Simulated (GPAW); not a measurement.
**TiRh in GPAW: the effect of strain biaxial xy**

The system is TiRh.

```
Rh Ti
1.0
     2.86848    0.00000    0.00000
     0.00000    2.86848    0.00000
     0.00000    0.00000    3.35000
Rh Ti
1 1
Direct
  0.00000 0.00000 0.00000
  0.50000 0.50000 0.50000
```

Alike in all runs:

```yaml
Program: GPAW 26.7.0
Task: single point
Functional: PBEsol
Potentials_or_basis: PAW data sets generated in the run's folder for this functional
Cutoff: 600 eV
Basis: pw
k_mesh: 9 × 9 × 8
Occupations: fermi-dirac, width 0.05 eV
Spin: no spin polarisation
Maxiter: 150
```

```tsv
strain biaxial xy	pressure (GPa)
-0.04	?
-0.02	2.2
-0.01	-2.1
0	-5.9
0.01	-9.3
0.02	-12.4
0.04	-17.6
```

Task: What does the run with strain biaxial xy -0.04 give?

Result: Pressure 12.0 GPa.

Worked out: A parabola through the other rows of the pressure, of slope -509 GPa per unit of strain biaxial xy there, extrapolates to 11.6 GPa, against the run's 12.0.

Caveats: the density grid can change from cell to cell, which puts small steps into energies and stress.

Cost: 6 timed runs behind this (PBEsol single point; inputs of 2 atoms) took 34 to 35 s of wall time each (median 34 s), on one thread of Arm Neoverse V2. The hosts were shared with other jobs, which can slow a run.
